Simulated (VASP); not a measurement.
Here is a VASP 6.6.1 calculation.

File INCAR:

```
PREC = Accurate
ENCUT = 520
EDIFF = 1E-7
ISMEAR = -1
SIGMA = 0.05
LREAL = False
LASPH = True
NELM = 80
ALGO = Normal
ISIF = 2
LWAVE = False
LCHARG = False
GGA = PS
NBANDS = 18
```

KPOINTS

```
regular mesh
0
Gamma
  9 9 7
```

The input POSCAR:

```
TiPd
1.0
    2.8147090400      0.0000000000      0.0000000000
    0.0000000000      2.8147090400      0.0000000000
    0.0000000000      0.0000000000      3.8657642400
Pd Ti
1 1
Direct
    0.5000000000      0.5000000000      0.5000000000
    0.0000000000      0.0000000000      0.0000000000
```

Potentials or basis: VASP PAW PBE potentials, release 64 (Pd, Ti_sv).

Launch:

```sh
$ cat potpaw_PBE.64/Pd/POTCAR potpaw_PBE.64/Ti_sv/POTCAR > POTCAR
$ mpirun -np 1 vasp_std > vasp.out
```

(1) Predict the band gap on the k mesh.

(2) What does it give for the pressure?

## Answers

(1) none (metal or under the smearing width).

(2) -4.2 GPa.

Caveat: the PAW data sets were made with another functional, which shifts forces and pressure a little.

The PBEsol single point behind this (2 atoms in its input) took 27 s of wall time on one MPI rank of AMD EPYC 7R13 (Zen 3). The host was shared with other jobs.
